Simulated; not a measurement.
# Sb: the change of pressure and energy less free atoms with volume per atom

All results are calculated. Periodic Kohn-Sham DFT of a crystal at fixed atoms; pressure and stress are positive in compression; the energy is the free energy less that of spherical unpolarised free atoms; site moments are those in the method's own spheres, positive along +z.

Cell of the first row (space group Fm-3m, No. 225):
```
Sb
1.0
      0.0000     2.2579     2.2579
      2.2579     0.0000     2.2579
      2.2579     2.2579     0.0000
Sb
1
Direct
  0.00000 0.00000 0.00000
```

Settings of every row: method all-electron LAPW; functional PBE; relativity scalar; k mesh 12x12x12; filling fermi-dirac; smearing width 0.05 eV; basis error target 1 meV/atom; nucleus gaussian.

Atom start moment: 0 on all atoms.

Limits: no spin-orbit coupling on heavy atoms.

| row | volume per atom (Å³) | pressure (GPa) | energy less free atoms (eV/atom) |
| --- | --- | --- | --- |
| 1 | 23.023 | 15.372 | -3.6229 |
| 2 | 23.268 | 14.099 | -3.6454 |
| 3 | 23.513 | 12.895 | -3.666 |
| 4 | 24.003 | 10.681 | -3.702 |
| 5 | 24.248 | 9.666 | -3.7175 |
| 6 | 24.493 | ? | ? |
| 7 | 24.738 | 7.807 | -3.7442 |
| 8 | 24.983 | 6.956 | -3.7555 |
| 9 | 25.473 | 5.392 | -3.7743 |
| 10 | 25.718 | 4.669 | -3.782 |
| 11 | 25.963 | 3.979 | -3.7886 |

Question: what pressure and energy less free atoms should row 6 give?

Worked fit of pressure. Take u = (V_r/V)^(2/3) − 1 with V_r = 24.493 Å³ an atom, which is twice the finite (Eulerian) strain; such expansions in the strain, on which the Birch-Murnaghan equation of state is built, carry the rest volume and the bulk modulus. The shown rows have u = 0.04213, 0.0348, 0.0276, 0.01356, 0.00672, -0.00661, -0.01312, -0.02582, -0.03201, -0.03811. Least squares give pressure = 8.7131 + 139.307 × u + 421.54 × u² + 598 × u³ GPa; a parabola predicts inner rows, each left out in turn, worse (root mean square 0.0084 against 0.0042 GPa). The rows lie off it by -0.003, 0.002, 0.003, 0.000, -0.002, -0.004, -0.001, 0.005, 0.003, -0.004 (root mean square 0.003 GPa). The withheld row has u = 0, so the fit gives 8.7131 + 139.307 × (0) + 421.54 × (0)² + 598 × (0)³ = 8.713 GPa.

The calculation gave 8.709 GPa. The fit lies 0.004 GPa (0.035 % of the column's range) above it; its largest miss of a shown row is 0.005 GPa.

Worked fit of energy less free atoms. Take u = (V_r/V)^(2/3) − 1 with V_r = 24.493 Å³ an atom, which is twice the finite (Eulerian) strain; such expansions in the strain, on which the Birch-Murnaghan equation of state is built, carry the rest volume and the bulk modulus. The shown rows have u = 0.04213, 0.0348, 0.0276, 0.01356, 0.00672, -0.00661, -0.01312, -0.02582, -0.03201, -0.03811. Least squares give energy less free atoms = −3.73157 + 1.9981 × u + 13.464 × u² + 7.9 × u³ eV/atom; a parabola predicts inner rows, each left out in turn, worse (root mean square 0.0001 against 2.4e-05 eV/atom). All shown rows lie on it to the printed digit. The withheld row has u = 0, so the fit gives −3.73157 + 1.9981 × (0) + 13.464 × (0)² + 7.9 × (0)³ = -3.7316 eV/atom.

The calculation gave -3.7316 eV/atom. The fit meets it to the printed digit.

Time and hardware: 11 timed runs behind this needed 2.6 to 5.1 s of wall time each (median 3.2 s), on one thread of Intel Xeon 6975P-C (Granite Rapids). Launch command: `dft run input.yaml --threads 1 --pin off --max-ram 3072MiB --backend cpu --events-out ev --progress --plain --runs-dir out`. The hosts were shared with other jobs. The program was a development build.
